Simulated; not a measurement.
Input and command of a plane-wave DFT calculation:

```yaml
crystal:
  lattice:
    - [4.9152816797, 0.0, 0.0]
    - [-2.4576408399, 4.2567588014, 0.0]
    - [0.0, 0.0, 5.4220874377]
  atoms:
    - { symbol: Si, position: [0.4699769537, 0.0061337012, 0.6796138748] }
    - { symbol: Si, position: [0.0011768883, 0.4643864776, 0.3308491208] }
    - { symbol: Si, position: [0.5298725966, 0.5348294095, -0.0104629955] }
    - { symbol: O, position: [0.2810739845, 0.4090908899, 0.2198090431] }
    - { symbol: O, position: [0.5844116291, 0.8562889428, 0.8835874933] }
    - { symbol: O, position: [0.1367651024, 0.7309989295, 0.5572884773] }
    - { symbol: O, position: [0.4159153954, 0.2744935514, 0.7837141916] }
    - { symbol: O, position: [0.860052184, 0.5926134954, 0.1102147054] }
    - { symbol: O, position: [0.7199798713, 0.127123405, 0.4453860893] }
basis:
  ecutwfc: 420
kpoints:
  mp_grid: { grid: [6, 6, 4] }
hamiltonian:
  xc: pbe
  dispersion: d3bj
scf:
  occupations: { method: gaussian, width: 0.05 }
output:
  forces: true
  stress: true
  eigenvalues: true
```

```bash
dft run input.yaml --threads 2 --pin off --max-ram 5120MiB --backend cpu --events-out ev --progress --plain --runs-dir out
```

Processor: Intel(R) Xeon(R) 6975P-C (Granite Rapids), 2 threads, on a host shared with other jobs.

Task: Estimate time, memory and problem size.

Result: About 5.3 s on 2 threads of Intel(R) Xeon(R) 6975P-C (Granite Rapids), on a shared host, peak memory 0.53 GiB. It solves 33 bands at 76 k points (the mesh reduced by the symmetry that the task leaves, which can be less than the crystal's) with about 2209 plane waves, in 6 SCF iterations.
